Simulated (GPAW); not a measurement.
A run of GPAW 26.7.0 is set up as follows.

File run.py:

```python
from ase.dft.bandgap import bandgap
from ase.io import read, write
from ase.units import GPa
from gpaw import GPAW, PW, setup_paths

setup_paths.insert(0, '.')

atoms = read('POSCAR')

calc = GPAW(mode=PW(650),
            xc='PBEsol',
            kpts={'size': (8, 8, 8), 'gamma': True},
            occupations={'name': 'fermi-dirac', 'width': 0.01},
            nbands=18,
            convergence={'density': 1e-05, 'energy': 1e-05},
            maxiter=150,
            txt='gpaw.txt')
atoms.calc = calc
energy = atoms.get_potential_energy()
forces = atoms.get_forces()
stress = atoms.get_stress()
calc.write('gs.gpw')
write('result.traj', atoms)
print(f'Energy: {energy:.6f} eV')
print('Forces (eV/A):')
print(forces.round(4))
print('Stress (GPa):', (stress / GPa).round(3))
print('Fermi level:', round(calc.get_fermi_level(), 4), 'eV')
print(f'Gap: {bandgap(calc)[0]:.4f} eV, direct: {bandgap(calc, direct=True)[0]:.4f} eV')
```

The input POSCAR:

```
CdO
1.0
    0.0000000000      2.3177461075      2.3177461075
    2.3177461075      0.0000000000      2.3177461075
    2.3177461075      2.3177461075      0.0000000000
Cd O
1 1
Direct
    0.0000000000      0.0000000000      0.0000000000
    0.5000000000      0.5000000000      0.5000000000
```

Potentials or basis: PAW data sets generated in the run's folder for this functional, pw.

The run is started by

```console
$ gpaw-setup -f PBEsol Cd O
$ OMP_NUM_THREADS=1 python run.py
```

Problem. Estimate the pressure.

Solution. 3.4 GPa.

Problem. Predict the band gap on the k mesh.

Solution. None (metal or under the smearing width).

Caveat: the cutoff is short for stress and forces, so pressures can be off by a GPa or more.

Run time: the PBEsol single point behind this (2 atoms in its input) took 6.3 s of wall time on one thread of AMD EPYC 9R45 (Zen 5). The host was shared with other jobs, which can slow a run.
